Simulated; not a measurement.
**Point defect: Ni on a Ga site in GaP**

Method: DFT PBE, scalar-relativistic, plane waves, PAW. Run with 420 eV cutoff, 2×2×2 k-mesh, Gaussian smearing of 0.01 eV, collinear spin.

Host crystal, relaxed:

```cif
data_structure
_symmetry_space_group_name_H-M 'P 1'
_symmetry_Int_Tables_number 1
_cell_length_a 3.8811
_cell_length_b 3.8811
_cell_length_c 6.3938
_cell_angle_alpha 90.000
_cell_angle_beta 90.000
_cell_angle_gamma 120.000
_cell_volume 83.41
loop_
_atom_site_label
_atom_site_type_symbol
_atom_site_fract_x
_atom_site_fract_y
_atom_site_fract_z
_atom_site_occupancy
Ga1 Ga 0.66667 0.33333 0.49995 1
Ga2 Ga 0.33333 0.66667 0.99995 1
P1 P 0.66667 0.33333 0.87405 1
P2 P 0.33333 0.66667 0.37405 1
```

Supercell of 16 atoms, rows in host cell vectors: 0 0 -1; 0 -2 0; -2 0 0. Atoms relax at the host's cell, keeping the symmetry that the supercell leaves at the site. The cell is small, so energies carry finite-size errors of tenths of an eV. The host's Kohn–Sham gap is 1.29 eV. Atoms are taken from and returned to the elements' standard states. Charged cells are corrected for image charges with the computed static dielectric tensor (mean 12.4) and aligned with the host's potential at far atoms (alignment terms reach 0.16 eV; the program doubts the alignment in some charges, where it is up to 0.16 eV). No band-filling term is added, and the Fermi level counts from the host's valence band top.

Starting moments were lost in some runs.

Defect: Ni on a Ga site set at (0.667, 0.333, 0.500) of the host cell. Before relaxation its nearest neighbours are 3 P at 2.38 Å, 1 P at 2.39 Å.

| charge | E_f at the valence band top (eV) | over the neutral state (eV) | moment (μB) | largest move (Å) | atoms near the site |
| --- | --- | --- | --- | --- | --- |
| +1 | 1.46 | 0.37 | 0.25 | 0.18 | 1 P at 2.21 Å, 3 P at 2.22 Å |
| 0 | 1.09 | 0.00 | 0.25 | 0.17 | 1 P at 2.22 Å, 3 P at 2.23 Å |
| -1 | 1.53 | 0.44 | 0.00 | 0.17 | 4 P at 2.23 Å |

Among the charges computed the stable one is 0 at the valence band top, changing to -1 at 0.44 eV. In charge +1 the extra carrier would gain by moving to a band edge of the host, so it isn't bound in the gap. In charge +1, 0, -1 the cell has partly filled bands: a level of the defect may be part filled, the carrier may sit in the host's bands, or levels may cross between the k points, so transitions that involve it are doubtful. Fractional moments come from partly filled bands of the small cell.

Run times: 7 of the runs behind this needed 2.5 to 47 s of wall time each (median 26 s), on 1 to 4 threads of Arm Neoverse V1 (where recorded). For example: PBE single point, 2.5 s on 4 threads; PBE relaxation (3 runs), 26 to 47 s each on 4 threads. Launch command of the longest: `dft run input.yaml --threads 4 --pin off --max-ram 10240MiB --backend cpu --events-out ev --progress --plain --runs-dir out`. This isn't a like-for-like benchmark. Some machines were shared, and the program was a development build.
